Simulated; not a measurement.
BaTe: the effect of functional

Crystal: BaTe.

```
CELL_PARAMETERS angstrom
0.00000 3.36391 3.36391
3.36391 0.00000 3.36391
3.36391 3.36391 0.00000
ATOMIC_POSITIONS crystal
Ba 0.00000 0.00000 0.00000
Te 0.50000 0.50000 0.50000
```

The cell isn't the ideal one: volume scaled by 0.96.

Alike in all runs:

- Program: an electronic-structure code
- Task: single point
- Potentials or basis: all-electron LAPW, scalar-relativistic
- Cutoff: 141 eV (chosen from the basis error)
- Basis error allowed: 0.001 eV/atom
- k mesh: 7 × 7 × 7
- Occupations: fermi-dirac, width 0.05 eV
- Spin: no spin polarisation

```csv
functional,gap on the mesh (eV),pressure (GPa)
LDA,1.27,2.5
PBEsol,?,?
r2SCAN,1.73,6.2
```

Question: What does the run with functional PBEsol give?

Answer: gap on the mesh 1.29 eV; pressure 3.7 GPa.

Caveats: spin-orbit coupling is left out, which moves the levels of the heavy elements; an odd mesh through Γ misses points on the zone boundary, where band edges often lie.

Runs at the PBE level aren't shown here.

Wall time of the runs with 2 atoms in the input: LDA single point, 4 s; PBEsol single point, 4.2 s; r2SCAN single point, 5.7 s. They ran on one thread of Intel Xeon 6975P-C (Granite Rapids). Each time covers all that its run computed. The hosts were shared, and the program was a development build.
